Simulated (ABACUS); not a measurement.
# GaAgS2: single point with PBE

GaAgS2:

```xyz
8
Lattice="4.0664 -4.0671 0.0000 4.0664 4.0671 0.0000 -4.0592 0.0000 5.1972" Properties=species:S:1:pos:R:3 pbc="T T T"
Ag    1.9612    3.0166    2.6395
Ag    3.9765   -3.0658    0.0562
Ga    1.9524   -1.0022    2.6519
Ga    3.9680    1.0792    0.0241
S     5.8657    1.1903    1.3797
S     0.1216   -0.8645    3.9553
S     3.8404   -1.2188    3.9619
S     2.1196    0.8702    1.3653
```

The cell comes from a database or a generator and needn't be the stable form of this composition.

The cell isn't the ideal one: atoms moved at random, drawn with an rms of 0.05 Å.

```yaml
Program: ABACUS 3.10.1
Task: single point
Functional: PBE
Potentials_or_basis: PseudoDojo NC SR 0.4.1 PBE standard
Cutoff: 1116 eV
Density_cutoff: 4463 eV
Basis: plane waves
k_mesh: 5 × 5 × 5
Occupations: fermi-dirac, width 0.05 eV
Spin: no spin polarisation
```

- Pressure: 2.5 GPa
- Largest force: 1.310 eV/Å
- Band gap on the k mesh: 1.13 eV, direct

Forces in eV/Å, atoms in the order of the input:
```
Ag   0.072  0.179  0.072
Ag   0.005  0.010  0.017
Ga   0.181 -0.057 -0.030
Ga   0.322 -1.084  0.651
S   -0.062 -0.337 -0.253
S   -0.489  0.065  0.298
S    0.106  1.160 -0.600
S   -0.134  0.064 -0.155
```

Stress tensor (GPa, compression positive):
```
 1.72 -0.04 -0.55
-0.04  3.18 -0.84
-0.55 -0.84  2.63
```

Levels at points of the mesh, in eV from the valence-band top:
```tsv
k point	band 40	band 41	band 42	band 43	band 44	band 45	band 46	band 47	band 48	band 49
(0.00, 0.00, 0.00)	-1.74	-1.60	-0.29	-0.25	0.00	1.13	2.84	3.53	4.62	4.97
```

Run time: 2.8 min on 4 MPI ranks on Intel(R) Xeon(R) 6975P-C (Granite Rapids) (shared host), peak memory 1.4 GiB a rank.
